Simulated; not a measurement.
Li interstitial in SiC

All numbers below come from DFT PBE, scalar-relativistic, plane waves, PAW. Settings: 420 eV cutoff, 2×2×2 k-mesh, Gaussian smearing of 0.01 eV, collinear spin in charge 0 alone.

Host crystal, relaxed:

```cif
data_structure
_symmetry_space_group_name_H-M 'P 1'
_symmetry_Int_Tables_number 1
_cell_length_a 3.0969
_cell_length_b 3.0969
_cell_length_c 3.0969
_cell_angle_alpha 60.000
_cell_angle_beta 60.000
_cell_angle_gamma 60.000
_cell_volume 21.00
loop_
_atom_site_label
_atom_site_type_symbol
_atom_site_fract_x
_atom_site_fract_y
_atom_site_fract_z
_atom_site_occupancy
Si1 Si 0.25000 0.25000 0.25000 1
C1 C 0.00000 0.00000 0.00000 1
```

Supercell of 32 atoms, rows in host cell vectors: 1 1 -3; -3 1 1; 1 1 1. Atoms relax at the host's cell, keeping the symmetry that the supercell leaves at the site. The cell is small, so energies carry finite-size errors of tenths of an eV. The host's Kohn–Sham gap is 1.37 eV. Atoms are taken from and returned to the elements' standard states. Charged cells are corrected for image charges with the computed static dielectric tensor (mean 10.4) and aligned with the host's potential at far atoms (alignment terms reach 0.10 eV). No band-filling term is added, and the Fermi level counts from the host's valence band top.

Defect: Li interstitial set at (0.500, 0.500, 0.500) of the host cell. Before relaxation its nearest neighbours are 4 Si at 1.90 Å, 6 C at 2.19 Å.

```json
{"charge": "+1", "E_f at the valence band top (eV)": "1.52", "over the neutral state (eV)": "-1.57", "moment (μB)": "0.00", "largest move (Å)": "0.15", "atoms near the site": "4 Si at 2.04 Å, 6 C at 2.17 Å"}
{"charge": "0", "E_f at the valence band top (eV)": "3.09", "over the neutral state (eV)": "0.00", "moment (μB)": "0.25", "largest move (Å)": "0.15", "atoms near the site": "4 Si at 2.05 Å, 6 C at 2.17 Å"}
```

Among the charges computed the stable one is +1 at the valence band top and stays so across the gap. In charge 0 the extra carrier would gain by moving to a band edge of the host, so it isn't bound in the gap. In charge 0 the cell has partly filled bands: a level of the defect may be part filled, the carrier may sit in the host's bands, or levels may cross between the k points, so transitions that involve it are doubtful. Other sites of the defect weren't tried. Fractional moments come from partly filled bands of the small cell.

Time and hardware: 6 of the runs behind this took 1.4 to 25 s of wall time each (median 2.9 s), on 1 to 4 threads of Arm Neoverse V1 (where recorded). Among them: PBE single point (32 atoms), 2.4 s on 4 threads; PBE relaxation (2 runs, 33 atoms), 7.2 to 25 s each on 4 threads. Launch command of the longest: `dft run input.yaml --threads 4 --pin off --max-ram 8192MiB --backend cpu --events-out ev --progress --plain --runs-dir out`. The times give a sense of scale, and aren't a controlled comparison. Some machines were shared, so the times are rough. The program was a development build.
